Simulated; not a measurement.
## SiO2: the effect of target pressure

The system is SiO2.

```xyz
6
Lattice="4.2332 0.0000 0.0000 0.0000 4.2332 0.0000 0.0000 0.0000 2.6935" Properties=species:S:1:pos:R:3 pbc="T T T"
Si    0.0000    0.0000    0.0000
Si    2.1166    2.1166    1.3467
O     3.4155    0.8177    1.3467
O     1.2989    1.2989    0.0000
O     0.8177    3.4155    1.3467
O     2.9343    2.9343    0.0000
```

The cell comes from a database or a generator and needn't be the stable form of this composition.

Alike in all runs:

- Program: an electronic-structure code
- Task: relaxation of cell and atoms
- Functional: PBEsol
- Potentials or basis: built-in PAW
- Cutoff: 420 eV (not typed: the program's choice for these potentials)
- k mesh: 6 × 6 × 10
- Occupations: fermi-dirac, width 0.05 eV
- Spin: no spin polarisation

Each run relaxes the cell or the atoms first.

```csv
target pressure,relaxed volume (Å³/atom),gap on the mesh (eV)
0 GPa,7.85,5.35
2 GPa,7.80,5.46
5 GPa,7.72,5.61
10 GPa,7.61,5.86
20 GPa,7.40,6.33
30 GPa,?,?
```

What does the run with target pressure 30 GPa give?

Relaxed volume 7.21 Å³/atom; gap on the mesh 6.62 eV.

Worked out: In Murnaghan's law V^(-B') rises as a straight line in P. The other rows fit best with B' = 4.8, V0 = 7.85 Å³/atom and B0 = 293 GPa, which gives 7.22 Å³/atom at 30 GPa, against the run's 7.21. A straight line through the other rows of the gap on the mesh, of slope 0.0488 eV per GPa, extrapolates to 6.83 eV, against the run's 6.62.

Caveats: the plane-wave basis is chosen anew once the cell has moved, so the energies of steps on either side of that aren't comparable; the PAW data sets come from PBE, with cores solved anew for the run's functional, which leaves a small shift of forces and pressure.

A k mesh can miss the band edges.

Run times: 6 timed runs behind this (PBEsol cell relaxation; inputs of 6 atoms) took 11 to 19 s of wall time each (median 12 s), on 2 threads of Intel Xeon Platinum 8488C (Sapphire Rapids). Launch command: `dft run input.yaml --threads 2 --pin off --max-ram 5632MiB --backend cpu --events-out ev --progress --plain --runs-dir out`. The hosts were shared with other jobs. The program was a development build.
